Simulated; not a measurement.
**O-17 NMR of the central transition in Na₂CrO₄**

Cell: a computed structure from the Materials Project (it need not be an observed phase), atoms as given.

```cif
data_Na2CrO4
_symmetry_space_group_name_H-M 'Cmcm'
_symmetry_Int_Tables_number 63
_cell_length_a 5.8223
_cell_length_b 9.1233
_cell_length_c 7.0740
_cell_angle_alpha 90.000
_cell_angle_beta 90.000
_cell_angle_gamma 90.000
loop_
_atom_site_label
_atom_site_type_symbol
_atom_site_symmetry_multiplicity
_atom_site_Wyckoff_symbol
_atom_site_fract_x
_atom_site_fract_y
_atom_site_fract_z
Na1 Na 4 c 0.5000 0.3139 0.2500
Na3 Na 4 b 0.5000 0.0000 0.0000
Cr Cr 4 c 0.5000 0.6458 0.2500
O7 O 8 f 0.5000 0.2498 0.5618
O11 O 8 g 0.2311 0.0397 0.2500
```

One atom of each set is listed; the run and its k-mesh use a cell of 14 atoms with edges of 5.41, 5.41, 7.07 Å.

The numbers come from a DFT calculation (r2SCAN, plane waves and PAW, scalar-relativistic, 500 eV cutoff, Γ-centred 4×4×3 k-points, Fermi–Dirac smearing 0.02 eV).

O-17 has I = 5/2 and Q = -25.58 mb (Pyykkö 2018); at 7.05 T its Larmor frequency is ν₀ = 40.7 MHz. Only the quadrupole interaction is simulated: positions count from each site's isotropic chemical shift, and J coupling is left out, as are shift anisotropy and dipolar coupling, which fast spinning averages.

Question: Give C_Q, η, the quadrupolar product P_Q = |C_Q|(1 + η²/3)^½, the second-order isotropic shift and the breadth of the pattern (fast magic-angle spinning) for each O site.

Answer: 

```json
{"site": "O7", "first shell": "1 Cr at 1.64 Å; also 2 Na at 2.28–2.32 Å", "C_Q (MHz)": "-1.94", "η": "0.31", "P_Q (MHz)": "1.97", "δ_QIS (ppm)": "-14.1", "breadth (kHz)": "1.31"}
{"site": "O11", "first shell": "1 Cr at 1.66 Å; also 4 Na at 2.39–2.95 Å", "C_Q (MHz)": "-2.15", "η": "0.47", "P_Q (MHz)": "2.23", "δ_QIS (ppm)": "-18.0", "breadth (kHz)": "1.70"}
```

δ_QIS = −(ν_Q²/30ν₀²)[I(I+1) − 3/4](1 + η²/3) × 10⁶ ppm with ν_Q = 3|C_Q|/[2I(2I−1)]; it falls as 1/B₀² in ppm, and the breadth as 1/B₀ in kHz.

At O7 and O11 V_zz points along its bond to Cr (within 4°) in each case.

The largest force is 0.4 eV/Å, so the atoms aren't at the calculated equilibrium and relaxing them would move these values.

Hardware: 1 thread of Arm Neoverse V1 (aarch64; 8 cores open to the job, memory cap 2.5 GiB, no GPU), a shared host with a load of 0.5 a core. Wall time 35 s, CPU time 35 s, peak memory 0.88 GiB.
